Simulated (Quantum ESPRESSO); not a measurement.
Runs of Quantum ESPRESSO 7.5 on LaN. Symmetry: P4/nmm, No. 129, tetragonal system. The conventional cell has a = 4.458 Å, b = 4.458 Å, c = 3.756 Å, α = 90.00°, β = 90.00°, γ = 90.00°. La (site symmetry 4mm) has 4 N at 2.44 Å as nearest neighbours. N (site symmetry -4m2) is surrounded by 4 La at 2.44 Å. The cell comes from a database or a generator and needn't be the stable form of this composition.

| task | level | potentials or basis | cell | k mesh | form of the LDA correlation | k mesh for the Wannier functions | gap on the mesh (eV) | pressure (GPa) | V0 of scaled cells (Å³/atom) | B0 (GPa) | largest force (eV/Å) |
| --- | --- | --- | --- | --- | --- | --- | --- | --- | --- | --- | --- |
| equation of state | PBEsol | GBRV 1.5 PBEsol | as given | 6 × 6 × 7 | - | - | - | - | 18.03 | (c) | - |
| phonons | LDA | GBRV 1.5 LDA | relaxed | 4 × 4 × 6, shifted | PZ81 | - | - | 0.0 | - | - | - |
| Wannier functions | PBEsol | GBRV 1.5 PBEsol | as given | 5 × 5 × 5 | - | 4 × 4 × 4 | 1.58 | -3.8 | - | - | 0.14 |
| dielectric tensor | PBEsol | GBRV 1.5 PBEsol | as given | 6 × 6 × 6, shifted | - | - | - | -3.8 | - | - | 0.14 |
| dielectric tensor | LDA | GBRV 1.5 LDA | as given | 6 × 6 × 6, shifted | PZ81 | - | - | -6.3 | - | - | (b) |
| band structure | PBEsol | GBRV 1.5 PBEsol | as given | 6 × 6 × 7 | - | - | (a) | -3.8 | - | - | 0.13 |
| equation of state | LDA | GBRV 1.5 LDA | as given | 6 × 6 × 7 | PZ81 | - | - | - | 17.66 | 125 | - |

Alike in all rows: no spin polarisation; cutoff (eV) 612; smearing fermi-dirac 0.05 eV.

**Question.** Fill in the values left out.

**Answer.** (a) 1.60; (b) 0.22; (c) 118.

Caveats: the cell was scaled at fixed shape and fractional positions, which overstates the stiffness of a crystal with free parameters, most of all of layers and chains (some runs); spin-orbit coupling is left out, which moves the levels of the heavy elements (some runs); the cell is more than 3 GPa from zero pressure, which shifts response properties (some runs); the Wannier minimisation didn't converge (some runs); some levels on the path didn't converge (some runs).

A k mesh can miss the band edges, and the runs leave out spin-orbit coupling on La.

Not every run made on this cell is shown here.

Timing: 7 timed runs behind this took 2 to 16 min of wall time each (median 8.5 min), on 1 to 4 threads or MPI ranks of various AMD EPYC, Arm Neoverse and Intel Xeon processors. Among them: PBEsol band structure (4 atoms), 2 min on 2 MPI ranks; LDA phonon run, 3.8 min on 4 MPI ranks; PBEsol equation of state (4 atoms), 8.5 min on 2 MPI ranks; LDA equation of state (4 atoms), 8.7 min on 2 MPI ranks. This isn't a like-for-like benchmark. The hosts were shared, so the times are rough.
